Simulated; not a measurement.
# One input on several machines: PBE, a 2×2×3 supercell of LuSi2Ru2 (I4/mmm), with one vacancy

The runs below are of the program on a node with four NVIDIA GB300 Max-Q cards and 144 Grace (Neoverse V2) cores; a node with four NVIDIA GB200 cards and 144 Grace (Neoverse V2) cores; a node with eight NVIDIA H100 80GB cards and 96 AMD EPYC 7R13 cores, one at a time and with no other job on the machine; times are wall-clock times from launch to exit. Times and memory are rounded to two significant figures, and ratios are formed from the unrounded values. A row is a single run, so small differences between rows aren't established. System services beside the runs took up to 5 cores (rounded up). Runs with a thread on every core shared the cores with them. Precision is the program's default, which can work at lower precision in parts of a run. Card memory is the largest of readings taken every 0.4 s, so short peaks can be missed, and it isn't given for runs under about 3 s. It shows what a run took, which needn't be the least that it can run in: the program holds more work at once where threads and free memory allow.

Commands are shown without the flags for output files and display.

```
atoms                                                              : 59
valence electrons                                                  : 764
cell volume                                                        : 966.4 Å³
cutoff                                                             : 450 eV
k mesh                                                             : 6×6×5
k points solved                                                    : 55
symmetry operations used (translations within a supercell counted) : 2
plane waves at Γ                                                   : 20923
dense FFT grid                                                     : 80×80×120
bands at the start                                                 : 449
spin                                                               : none
first density                                                      : atoms corrected by the program's trained network
```

Input:

```yaml
crystal:
  lattice:
    - [-4.144268, 4.144268, 9.378156]
    - [4.144268, -4.144268, 9.378156]
    - [6.216402, 6.216402, -14.067234]
  atoms:
    - { symbol: Lu, position: [0.000000, 0.000000, 0.000000] }
    - { symbol: Si, position: [0.315314, 0.315314, 0.000000] }
    - { symbol: Si, position: [0.184686, 0.184686, 0.000000] }
    # ... 55 more atoms, left out here ...
    - { symbol: Ru, position: [0.875000, 0.625000, 0.833333] }
kpoints:
  mp_grid: { grid: [6, 6, 5] }
basis: { ecutwfc: 450 }
hamiltonian:
  xc: pbe
scf:
  occupations: { method: gaussian, width: 0.05 }
output: { forces: true }
```

```csv
machine share,command,wall time,SCF clock,outside it,CPU time,SCF iterations,threads,host memory (GiB),fullest card (GiB),remarks
1 × GB200,dft run input.yaml --backend cuda --devices 1,11 s,9.0 s,1.5 s,5.2 min,9,72,3.3,140,card 138 of 185 GiB
1 × GB300,dft run input.yaml --backend cuda --devices 1,19 s,18 s,1.6 s,12 min,9,72,3.3,140,
1 × H100,dft run input.yaml --backend cuda --devices 1,16 s,14 s,2.2 s,4.2 min,10,48,2.6,67,card 67 of 80 GiB; slots 28→24
"144 threads, Grace of the GB200 node",dft run input.yaml --backend cpu,65 s,64 s,1.8 s,2.4 h,9,144,97,,
```

The SCF clock is the program's own. It runs from the start of the first SCF loop to the final result and holds forces, stress, later SCFs and response steps. Outside it lie start-up, exit and the set-up ahead of the first loop, which depends on the cell and the method.

«slots a→b»: to fit the memory the program cut the eigensolver solves (one k point and spin each) that it holds at once from a to b, which trades time for memory. «card a of b GiB» or «host a of b GiB»: the run took three quarters or more of a card's memory (or the program reckoned to fill 85 % of what was free), or 60 % or more of the host memory that it had. The program fits its work to the free memory, so such a run may be limited by memory even where its log doesn't say so. Rows whose remarks tell of memory aren't like for like with rows without. Of long logs only the start and the end were kept, so a limit that memory set in between can be missed.

The machines don't compute alike at the default precision: the logs show emulated matrix products on GB200 and GB300, and some doubles held as pairs of floats on GB300.

The runs on cards also kept host threads busy (see the CPU time), so differences between cards can come from their hosts too.

Among these rows the slowest by wall time (144 threads, Grace of the GB200 node) takes 6.2 times as long as the fastest (1 × GB200, see its remark on memory).

How long does the same input take on 2 × H100 (dft run input.yaml --backend cuda --devices 2)?

11 s, in 9 SCF iterations, 0.57 times the time on 1 × GB300; peak host memory 6.9 GiB, 44 GiB on the fullest card. Of the wall time 7.6 s is on the SCF clock and 3.4 s outside. On the SCF clock alone it is 0.43 times that on 1 × GB300 (7.6 s against 18 s). The cards share k points, with 2 pools of 48 host workers by the log's list (its own count of threads can differ).
